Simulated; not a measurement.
# AlIr (Pm-3m): settings compared

Aim: see how the results for AlIr move with the level of theory and the settings. Levels: LDA, PBE. Tasks: relaxation of cell and atoms.

Program: an electronic-structure code. These are calculated values, not measurements. Logs are shortened: lines on timing, memory, paths and dates and some standing lists are left out, and cuts for length are marked.

## Step 1: The crystal as given

It takes space group Pm-3m (No. 221, cubic). The conventional cell has a = 2.995 Å, b = 2.995 Å, c = 2.995 Å, α = 90.00°, β = 90.00°, γ = 90.00°. Ir (site symmetry m-3m) has 8 Al at 2.59 Å as nearest neighbours. Al (site symmetry m-3m) has 8 Ir at 2.59 Å as nearest neighbours.

The cell comes from a database or a generator and needn't be the stable form of this composition.

## Step 2: Relaxation of cell and atoms, LDA

File input.yaml:

```yaml
crystal:
  lattice:
    - [2.99455485, 0.0, 0.0]
    - [0.0, 2.99455485, 0.0]
    - [0.0, 0.0, 2.99455485]
  atoms:
    - { symbol: Ir, position: [0.5, 0.5, 0.5] }
    - { symbol: Al, position: [0.0, 0.0, 0.0] }
hamiltonian:
  xc: lda
  pseudopotentials: { kind: paw }
kpoints:
  mp_grid: { grid: [9, 9, 9] }
scf:
  occupations: { method: fermi_dirac, width: 0.05 }
output:
  forces: true
  stress: true
  eigenvalues: true
  write_density: true
  write_potential: true
  elf: true
  volumetric_format: npy
relax:
  f_tol: 0.01
  max_steps: 40
  cell: { stress_tol: 0.05 }
```

Potentials or basis: built-in PAW.

On the command line:

```sh
$ dft run input.yaml --threads 2 --pin off --max-ram 5632MiB --backend cpu --events-out ev --progress --plain --runs-dir out
```

What it wrote:

```text
Warning: RAYON_NUM_THREADS=2 ignored (pool sized by the plan → 2); use --threads N
Engine: dft, x86_64-unknown-linux-gnu
Pseudopotentials: kind: paw
Pseudopotential: Ir, paw, valence charge 17, recommended cutoff 420 eV (normal), Ir.paw
Pseudopotential: Al, paw, valence charge 3, recommended cutoff 420 eV (normal), Al.paw
Functional definition: SPW92
  exchange = slater_x
  correlation = pw_c
Crystal: 2 atoms, lattice volume = 26.853 Å³
Basis set: ecut = 420 eV, 515 PW (Γ)
Bands: 14, of which v1, the nominal top of the filled ones, is band 10 counted from 1 (9 counted from 0)
Symmetry: 48 space group operations
Space group: Pm-3m (ITA 221), of the structure as read, at distance tolerance 3.0e-5 Å
k-points: 35 of 729
Non-local potential: Ir, projectors of the file, l = 0: 3, l = 1: 2, l = 2: 2, l = 3: 1
Non-local potential: Al, projectors of the file, l = 0: 2, l = 1: 2, l = 2: 1
PAW form: soft (Blöchl's): semilocal exchange-correlation on the pseudo side does not see the compensation charge
PAW frozen core: Ir, regenerated for the run's functional, and the local potential with it (the file was generated under x = pbe(κ = 0.804, μ = 0.2195149727645171), c = pbe(β = 0.06672455060314922))
PAW frozen core: Al, regenerated for the run's functional, and the local potential with it (the file was generated under x = pbe(κ = 0.804, μ = 0.2195149727645171), c = pbe(β = 0.06672455060314922))
PAW one-centre angular grid: Ir, 590 points (default); XC on 64 Gauss nodes
PAW one-centre angular grid: Al, 110 points (default); XC on 64 Gauss nodes
Initial density: superposition of atomic densities (neutral atoms: chi_scale 0, normalization atom), corrected by the library's trained network
Initial wavefunctions: pseudopotential atomic-orbital guess
Functional: x = slater, c = lda
SCF iter   1: F=—  HF=-12178.167286 eV  |F-HF|=—  |Δ(HF+E_count)|=         —  Δρ=3.81e-3  dr2=1.61e-3  ethr=1.77e-3  ⟨swp⟩=4.4  Hψ=2345  notcnv=0
preconditioner: auto → none  [insulator: Δε(μ)=0.145 eV  Ē_g=9.635 eV  σ=0.050 eV  W_gap=0.61  n_scr=6 (ndim 8)  ℏωp=24.8 eV  f_vac=0.000  D(μ)=0.52/eV (n_scr^D=0)  ε∞_Penn≈7.6]
SCF iter   2: F=—  HF=-12178.167539 eV  |F-HF|=—  |Δ(HF+E_count)|=   2.53e-4  Δρ=1.91e-3  dr2=2.93e-4  ethr=8.03e-6  ⟨swp⟩=2.1  Hψ=917  notcnv=0
SCF iter   3: F=—  HF=-12178.167552 eV  |F-HF|=—  |Δ(HF+E_count)|=   1.37e-5  Δρ=1.48e-4  dr2=6.04e-6  ethr=1.46e-6  ⟨swp⟩=1.0  Hψ=490  notcnv=0
SCF iter   4: F=—  HF=-12178.167549 eV  |F-HF|=—  |Δ(HF+E_count)|=   2.91e-6  Δρ=3.00e-5  dr2=8.16e-8  ethr=3.02e-8  ⟨swp⟩=2.7  Hψ=761  notcnv=0
iter 5 did not close the SCF: its close was put off for the readings that it lacked (scf_convergence_deferred on its scf_iter line)
SCF iter   5: F=-12178.167549 eV  HF=-12178.167549 eV  |F-HF|=4.17e-9  |Δ(HF+E_count)|=   2.15e-8  Δρ=9.17e-6  dr2=6.21e-9  ethr=4.08e-10  ⟨swp⟩=2.6  Hψ=805  notcnv=0
SCF iter   6: F=-12178.167549 eV  HF=-12178.167549 eV  |F-HF|=1.07e-10  |Δ(HF+E_count)|=   3.06e-9  Δρ=1.59e-6  dr2=1.93e-10  ethr=3.11e-11  ⟨swp⟩=4.5  Hψ=2345  notcnv=0
SCF 1 converged in 6 iterations: F = -12178.167549 eV  dr2 = 1.93e-10
relax step   1: F+E_penalty+E_count = -12178.16754933 eV  Δ(F+E_penalty+E_count) = +0.000e0 eV  max|allowed force component| = 8.533e-29 eV/Å  Δτ_max = 0.0000 Å  P = -6.379 GPa  Ω = 26.853 Å³  (6 SCF iters, dr2 threshold 1.00e-7 eV, accepted)
Crystal: 2 atoms, lattice volume = 25.840 Å³
Basis set: ecut = 420 eV, 485 PW (Γ)
Initial density: handed on by an earlier stage of this run
Initial wavefunctions: those handed on with the density
iter 1 solved again at ethr=1.69e-5 eV; its pass at ethr=3.10e-3 eV (dr2=3.38e-3 eV) is discarded
SCF iter   1: F=—  HF=-12178.179829 eV  |F-HF|=—  |Δ(HF+E_count)|=         —  Δρ=3.32e-3  dr2=2.70e-3  ethr=1.69e-5  ⟨swp⟩=1.0  Hψ=3048  notcnv=0
preconditioner: auto → none  [insulator: Δε(μ)=0.146 eV  Ē_g=9.976 eV  σ=0.050 eV  W_gap=0.56  n_scr=6 (ndim 8)  ℏωp=25.3 eV  f_vac=0.000  D(μ)=0.37/eV (n_scr^D=0)  ε∞_Penn≈7.4]
[... 26 lines left out ...]
SCF iter   2: F=-12178.181933 eV  HF=-12178.181933 eV  |F-HF|=5.46e-8  |Δ(HF+E_count)|=   1.97e-7  Δρ=1.71e-5  dr2=5.22e-8  ethr=2.95e-9  ⟨swp⟩=2.3  Hψ=664  notcnv=0
iter 3 did not close the SCF: its close was put off for the readings that it lacked (scf_convergence_deferred on its scf_iter line)
SCF iter   3: F=-12178.181933 eV  HF=-12178.181933 eV  |F-HF|=1.02e-9  |Δ(HF+E_count)|=   3.00e-8  Δρ=2.38e-6  dr2=9.64e-10  ethr=2.61e-10  ⟨swp⟩=2.1  Hψ=648  notcnv=0
iter 4 did not close the SCF: its close was put off for the readings that it lacked (scf_convergence_deferred on its scf_iter line)
SCF iter   4: F=-12178.181933 eV  HF=-12178.181933 eV  |F-HF|=1.09e-11  |Δ(HF+E_count)|=  6.13e-10  Δρ=2.77e-7  dr2=8.21e-12  ethr=4.82e-12  ⟨swp⟩=2.5  Hψ=684  notcnv=0
iter 5 did not close the SCF: its close was put off for the readings that it lacked (scf_convergence_deferred on its scf_iter line)
SCF iter   5: F=-12178.181933 eV  HF=-12178.181933 eV  |F-HF|=7.28e-12  |Δ(HF+E_count)|=  1.82e-12  Δρ=1.84e-8  dr2=4.93e-14  ethr=1.00e-12  ⟨swp⟩=1.0  Hψ=490  notcnv=0
SCF iter   6: F=-12178.181933 eV  HF=-12178.181933 eV  |F-HF|=5.46e-12  |Δ(HF+E_count)|=  1.82e-12  Δρ=1.36e-9  dr2=2.81e-16  ethr=1.00e-12  ⟨swp⟩=3.0  Hψ=1600  notcnv=0
SCF 4 converged in 6 iterations: F = -12178.181933 eV  dr2 = 2.81e-16
relax step   4: F+E_penalty+E_count = -12178.18193302 eV  Δ(F+E_penalty+E_count) = -1.245e-5 eV  max|allowed force component| = 1.136e-28 eV/Å  Δτ_max = 0.0000 Å  P = -0.003 GPa  Ω = 26.160 Å³  energy of the carried Pulay correction = +2.414e-4 eV  (6 SCF iters, accepted)
Initial wavefunctions: pseudopotential atomic-orbital guess (no wavefunctions were taken with the density)
iter 1 solved again at ethr=4.19e-9 eV; its pass at ethr=3.10e-3 eV (dr2=8.39e-7 eV) is discarded
SCF iter   1: F=—  HF=-12178.181698 eV  |F-HF|=—  |Δ(HF+E_count)|=         —  Δρ=4.67e-5  dr2=8.90e-8  ethr=4.19e-9  ⟨swp⟩=3.1  Hψ=3886  notcnv=0
SCF iter   2: F=—  HF=-12178.181698 eV  |F-HF|=—  |Δ(HF+E_count)|=   6.49e-9  Δρ=2.18e-5  dr2=1.65e-8  ethr=4.45e-10  ⟨swp⟩=2.1  Hψ=815  notcnv=0
SCF iter   3: F=—  HF=-12178.181698 eV  |F-HF|=—  |Δ(HF+E_count)|=   2.36e-9  Δρ=2.19e-6  dr2=2.15e-10  ethr=8.24e-11  ⟨swp⟩=2.0  Hψ=525  notcnv=0
iter 4 did not close the SCF: its close was put off for the readings that it lacked (scf_convergence_deferred on its scf_iter line)
SCF iter   4: F=-12178.181698 eV  HF=-12178.181698 eV  |F-HF|=1.82e-12  |Δ(HF+E_count)|=  1.15e-10  Δρ=3.28e-7  dr2=5.62e-12  ethr=1.08e-12  ⟨swp⟩=2.5  Hψ=789  notcnv=0
iter 5 did not close the SCF: its close was put off for the readings that it lacked (scf_convergence_deferred on its scf_iter line)
SCF iter   5: F=-12178.181698 eV  HF=-12178.181698 eV  |F-HF|=0.00e0  |Δ(HF+E_count)|=  7.28e-12  Δρ=1.55e-8  dr2=8.81e-15  ethr=1.00e-12  ⟨swp⟩=1.0  Hψ=490  notcnv=0
iter 6 did not close the SCF: its close was put off for the readings that it lacked (scf_convergence_deferred on its scf_iter line)
SCF iter   6: F=-12178.181698 eV  HF=-12178.181698 eV  |F-HF|=1.82e-12  |Δ(HF+E_count)|=    0.00e0  Δρ=1.70e-9  dr2=2.02e-16  ethr=1.00e-12  ⟨swp⟩=1.0  Hψ=490  notcnv=0
iter 7 did not close the SCF: its close was put off for the readings that it lacked (scf_convergence_deferred on its scf_iter line)
SCF iter   7: F=-12178.181698 eV  HF=-12178.181698 eV  |F-HF|=1.82e-12  |Δ(HF+E_count)|=  3.64e-12  Δρ=2.80e-10  dr2=8.97e-18  ethr=1.00e-12  ⟨swp⟩=1.0  Hψ=490  notcnv=0
SCF iter   8: F=-12178.181698 eV  HF=-12178.181698 eV  |F-HF|=5.46e-12  |Δ(HF+E_count)|=  5.46e-12  Δρ=2.25e-11  dr2=7.59e-20  ethr=1.00e-12  ⟨swp⟩=1.3  Hψ=1153  notcnv=0
SCF 5 converged in 8 iterations: F = -12178.181698 eV  dr2 = 7.59e-20
relax step   5: F+E_penalty+E_count = -12178.18169773 eV  Δ(F+E_penalty+E_count) = +2.353e-4 eV  max|allowed force component| = 3.787e-29 eV/Å  Δτ_max = 0.0000 Å  P = -0.006 GPa  Ω = 26.160 Å³  stress off target by 6.47e-3 GPa  SCF on the basis re-selected at this cell (its energy is not comparable with the rows above)  (8 SCF iters)
basis re-selected at this cell: Δ(F+E_penalty+E_count) = +2.353e-4 eV, ΔP = -0.003 GPa vs the last step (what re-selecting the basis moved, of the pressure what is left beyond the Pulay correction that the steps carried, after the strain that the cell walked since its last selection, with what the two solves' SCF thresholds leave and, on support functions, any second-order correction that the steps lacked; it is no measure of the basis error at this ecutwfc). The dense FFT grid was sized anew with the basis: this SCF ran on 20×20×20 points, the steps before it on 24×24×24, so part of this shift can come from that change (see relax.cell in the input reference). This SCF's stress stands 6.47e-3 GPa from its target on what of the cell is left free (relax.cell.stress_tol is 5.00e-2 GPa) and its largest allowed force component is 3.79e-29 eV/Å (relax.f_tol is 1.00e-2 eV/Å): within both
SCF converged after 8 iterations
Free energy (F): -12178.181698 eV
Harris-Foulkes:  -12178.181698 eV  (|F-HF|=5.46e-12)
Internal energy: -12178.178061 eV  (E = F + TS)
E sigma→0 (E₀):  -12178.179879 eV
Entropy (-TS):   -0.003637 eV (-1.818 meV/atom)
Fermi energy:    19.210823 eV
--- Per-component energies (eV) ---
  E_band       = -157.090810
  E_kinetic    = 654.309934
  E_local      = -1610.768357  (includes V_loc(G=0)·N_el)
  E_nonlocal   = 90.309982
  E_hartree    = 642.752605
  E_xc         = -308.964846
  E_vxc        = -333.332190  (∫ρ·V_xc dr)
  E_paw        = -9397.227232  (= ΣΔE_a)
  E_vpaw       = -243.115434  (= ΣTr[D̂ρ^β])
  E_aug_tail   = 0.000045  (compensation charges beyond the density's cutoff)
  E_ewald      = -2249.057510
  E_core_change = 0.467319  (= ΣΔE_core)
  E_smearing   = -0.003637  (= −TS)
  E_closure    = 0.000000  (closes the sum)
  Σ components = -12178.181698   (vs F -12178.181698, Δ=0.00e0)
--- Forces (eV/Å), atoms counted from 1 ---
  atom   1  Ir     0.00000000     0.00000000    -0.00000000
  atom   2  Al     0.00000000    -0.00000000    -0.00000000
  max |Σ_I F_I| component: 7.57e-29 eV/Å
--- Stress (GPa, compression-positive) ---
       -0.006475       0.000000      -0.000000
        0.000000      -0.006475      -0.000000
       -0.000000      -0.000000      -0.006475
  P = ⅓ Tr σ = -0.0065 GPa (-0.065 kbar)
--- Band table (eV; the first three rows and the last of 35) ---
  k-point 0: bands = ["-73.5776", "-30.3650", "-30.3650", "-30.3650", "6.7664", "13.1973", "13.1973", "17.4224", "17.4224", "17.4224", "23.5302", "23.5302", "23.5302", "29.2461"]
  k-point 1: bands = ["-73.5769", "-30.3857", "-30.3634", "-30.3634", "7.0211", "13.2804", "13.3006", "17.1004", "17.1004", "17.4561", "22.4379", "24.0334", "24.0334", "28.5802"]
  k-point 2: bands = ["-73.5750", "-30.4379", "-30.3592", "-30.3592", "7.7524", "13.4397", "13.5023", "16.4284", "16.4284", "17.5429", "20.6976", "25.2425", "25.2425", "27.2070"]
  k-point 34: bands = ["-73.5595", "-30.4993", "-30.4990", "-30.4990", "12.2127", "12.4231", "12.4231", "18.5435", "18.5435", "20.0028", "20.6510", "21.7968", "21.7968", "26.4420"]
--- Relaxed structure (4 steps of the walk, 4 accepted, 1 SCFs on fresh bases) ---
  F+E_penalty+E_count = -12178.18169773 eV   max|allowed force component| = 3.787e-29 eV/Å   (the final SCF, on the basis selected at the relaxed cell)
  cell:  # Å, volume = 26.1602 Å³
    - [2.9685692087077418, 1.9259299443872356e-34, 4.49383653690355e-34]
    - [-6.419766481290785e-35, 2.9685692087077418, 6.419766481290786e-35]
    - [-6.419766481290787e-35, 6.419766481290786e-35, 2.9685692087077418]
  atoms:
    - { symbol: Ir, position: [0.49999999999999994, 0.49999999999999994, 0.49999999999999994] }
    - { symbol: Al, position: [-7.007046412044781e-48, -6.029474874583658e-36, -8.03929983277496e-36] }
```

Run time: 3 s. Hardware: 2 threads of AMD EPYC 7R13 (Zen 3), shared host; peak memory 0.34 GiB.

Results:

```yaml
Free_energy: -12178.1817 eV
Relaxed_volume: 13.08 Å³/atom
Relaxed_cell: a = 2.969 Å, b = 2.969 Å, c = 2.969 Å, α = 90.00°, β = 90.00°, γ = 90.00°
Space_group_after_relaxing_to_0.05_Å: Pm-3m (No. 221)
Energy_gained_by_relaxing: 7.1 meV/atom
Ionic_steps: 5
Pressure_after_relaxing: 0.0 GPa
Band_gap_on_the_k_mesh: none (metal or under the smearing width)
```

The path:
```tsv
step	energy change (eV)	largest force (eV/Å)	volume (Å³)
1	0.0000	0.0000	26.85
2	-0.0113	0.0000	25.84
3	-0.0144	0.0000	26.18
4	-0.0144	0.0000	26.16
5	-0.0141	0.0000	26.16
```

Final structure:
```
Ir Al
1.0
     2.96857    0.00000    0.00000
     0.00000    2.96857    0.00000
     0.00000    0.00000    2.96857
Ir Al
1 1
Direct
  0.50000 0.50000 0.50000
  0.00000 0.00000 0.00000
```

Caveat: the plane-wave basis is chosen anew once the cell has moved, so the energies of steps on either side of that aren't comparable; the PAW data sets come from PBE, with cores solved anew for the run's functional, which leaves a small shift of forces and pressure. Spin-orbit coupling is left out, which matters for the levels of Ir.

## Step 3: Relaxation of cell and atoms, PBE

Edit input.yaml of step 2 so:

```diff
@@ -9,3 +9,3 @@
 hamiltonian:
-  xc: lda
+  xc: pbe
   pseudopotentials: { kind: paw }
```

Potentials or basis: built-in PAW.

On the command line:

```sh
$ dft run input.yaml --threads 2 --pin off --max-ram 5632MiB --backend cpu --events-out ev --progress --plain --runs-dir out
```

What it wrote:

```text
Warning: RAYON_NUM_THREADS=2 ignored (pool sized by the plan → 2); use --threads N
[... 4 set-up lines as earlier in the session ...]
Functional definition: PBE
  parameter kappa = 0.804
  parameter beta = 0.06672455060314922
  exchange = pbe_x(kappa = kappa, mu = beta*pi^2/3)
  correlation = pbe_c(beta = beta)
Crystal: 2 atoms, lattice volume = 26.853 Å³
Basis set: ecut = 420 eV, 515 PW (Γ), exchange–correlation on 48×48×48 points (8 copies of the dense FFT grid, shifted against one another)
Bands: 14, of which v1, the nominal top of the filled ones, is band 10 counted from 1 (9 counted from 0)
[... 2 set-up lines as earlier in the session ...]
k-points: 35 of 729
[... 7 set-up lines as earlier in the session ...]
Functional: x = pbe(κ = 0.804, μ = 0.2195149727645171), c = pbe(β = 0.06672455060314922)
SCF iter   1: F=—  HF=-12474.660668 eV  |F-HF|=—  |Δ(HF+E_count)|=         —  Δρ=3.08e-3  dr2=8.36e-4  ethr=1.77e-3  ⟨swp⟩=4.4  Hψ=2323  notcnv=0
preconditioner: auto → none  [insulator: Δε(μ)=0.139 eV  Ē_g=9.666 eV  σ=0.050 eV  W_gap=0.57  n_scr=6 (ndim 8)  ℏωp=24.8 eV  f_vac=0.000  D(μ)=0.46/eV (n_scr^D=0)  ε∞_Penn≈7.6]
[... 81 lines left out ...]
  E_vpaw       = -236.087868  (= ΣTr[D̂ρ^β])
  E_aug_tail   = 0.000061  (compensation charges beyond the density's cutoff)
  E_ewald      = -2214.431194
  E_smearing   = -0.004281  (= −TS)
  E_closure    = -0.000000  (closes the sum)
  Σ components = -12474.669524   (vs F -12474.669524, Δ=0.00e0)
--- Forces (eV/Å), atoms counted from 1 ---
  atom   1  Ir     0.00000000     0.00000000     0.00000000
  atom   2  Al     0.00000000    -0.00000000     0.00000000
  max |Σ_I F_I| component: 4.12e-29 eV/Å
--- Stress (GPa, compression-positive) ---
        0.002367       0.000000      -0.000000
       -0.000000       0.002367       0.000000
       -0.000000       0.000000       0.002367
  P = ⅓ Tr σ = 0.0024 GPa (0.024 kbar)
--- Band table (eV; the first three rows and the last of 35) ---
  k-point 0: bands = ["-74.1388", "-31.0027", "-31.0027", "-31.0027", "6.4295", "12.8345", "12.8345", "16.7445", "16.7445", "16.7445", "22.6964", "22.6964", "22.6964", "28.2605"]
  k-point 1: bands = ["-74.1383", "-31.0198", "-31.0013", "-31.0013", "6.6740", "12.9134", "12.9231", "16.4452", "16.4452", "16.7752", "21.6056", "23.1780", "23.1780", "27.6569"]
  k-point 2: bands = ["-74.1368", "-31.0630", "-30.9978", "-30.9978", "7.3789", "13.0186", "13.1239", "15.8173", "15.8173", "16.8542", "19.8881", "24.3483", "24.3483", "26.3881"]
  k-point 34: bands = ["-74.1245", "-31.1144", "-31.1142", "-31.1142", "11.8081", "12.0196", "12.0196", "17.8327", "17.8327", "19.2590", "19.7975", "20.9853", "20.9853", "25.3345"]
--- Relaxed structure (4 steps of the walk, 4 accepted, 1 SCFs on fresh bases) ---
  F+E_penalty+E_count = -12474.66952374 eV   max|allowed force component| = 2.150e-29 eV/Å   (the final SCF, on the basis selected at the relaxed cell)
  cell:  # Å, volume = 27.4067 Å³
    - [3.01498772726808, 1.2839532962581572e-34, -1.9259299443872356e-34]
    - [6.419766481290785e-34, 3.01498772726808, 1.6049416203226965e-35]
    - [-1.9259299443872356e-34, 1.6049416203226965e-35, 3.01498772726808]
  atoms:
    - { symbol: Ir, position: [0.49999999999999994, 0.49999999999999994, 0.49999999999999994] }
    - { symbol: Al, position: [6.699416526868891e-36, 4.019649916398448e-36, 5.359533221845099e-36] }
```

rho_z.tsv:

```text
# z_ang	rho[e/angstrom^3]
# format = dft-planar-average/11
# lattice	3.014987727	0.000000000	-0.000000000
# lattice	0.000000000	3.014987727	0.000000000
# lattice	-0.000000000	0.000000000	3.014987727
# sites	2
# site	77	1.507493864	1.507493864	1.507493864
# site	13	0.000000000	0.000000000	0.000000000
0.000000	2.123937e-1
0.125624	2.175796e-1
0.251249	2.334882e-1
0.376873	2.625027e-1
0.502498	3.096140e-1
0.628122	3.852658e-1
[... 16 lines left out ...]
2.763739	2.334882e-1
2.889363	2.175796e-1
```

v_z.tsv:

```text
# z_ang	v_es[eV]	v_tot[eV]
# format = dft-planar-average/11
# xc	pbe
# density_cutoff_ev	1680
# datasets	Ir=:simpson_from_first_knot:soft	Al=:simpson_from_first_knot:soft
# lattice	3.014987727	0.000000000	-0.000000000
# lattice	0.000000000	3.014987727	0.000000000
# lattice	-0.000000000	0.000000000	3.014987727
# sites	2
# site	77	1.507493864	1.507493864	1.507493864
# site	13	0.000000000	0.000000000	0.000000000
0.000000	1.266495e1	1.429958e0
0.125624	1.259736e1	1.377952e0
0.251249	1.239257e1	1.222486e0
0.376873	1.207819e1	9.692331e-1
0.502498	1.164879e1	5.126607e-1
0.628122	1.094518e1	-4.929373e-1
[... 16 lines left out ...]
2.763739	1.239257e1	1.222486e0
2.889363	1.259736e1	1.377952e0
```

It took 3 s on 2 threads of AMD EPYC 7R13 (Zen 3), shared host; peak memory 0.35 GiB.

What came out:

| Quantity | Value |
| --- | --- |
| Free energy | -12474.6695 eV |
| Relaxed volume | 13.70 Å³/atom |
| Relaxed cell | a = 3.015 Å, b = 3.015 Å, c = 3.015 Å, α = 90.00°, β = 90.00°, γ = 90.00° |
| Space group after relaxing (to 0.05 Å) | Pm-3m (No. 221) |
| Energy gained by relaxing | 4.1 meV/atom |
| Ionic steps | 5 |
| Pressure after relaxing | 0.0 GPa |
| Band gap on the k mesh | none (metal or under the smearing width) |

Step by step:
```tsv
step	energy change (eV)	largest force (eV/Å)	volume (Å³)
1	0.0000	0.0000	26.85
2	-0.0064	0.0000	27.65
3	-0.0080	0.0000	27.42
4	-0.0080	0.0000	27.41
5	-0.0083	0.0000	27.41
```

Final structure:
```cif
data_structure
_symmetry_space_group_name_H-M 'P 1'
_symmetry_Int_Tables_number 1
_cell_length_a 3.0150
_cell_length_b 3.0150
_cell_length_c 3.0150
_cell_angle_alpha 90.000
_cell_angle_beta 90.000
_cell_angle_gamma 90.000
_cell_volume 27.41
loop_
_atom_site_label
_atom_site_type_symbol
_atom_site_fract_x
_atom_site_fract_y
_atom_site_fract_z
_atom_site_occupancy
Ir1 Ir 0.50000 0.50000 0.50000 1
Al1 Al 0.00000 0.00000 0.00000 1
```

Caveat: the plane-wave basis is chosen anew once the cell has moved, so the energies of steps on either side of that aren't comparable. The run has no spin-orbit coupling, so splittings on Ir are missing.
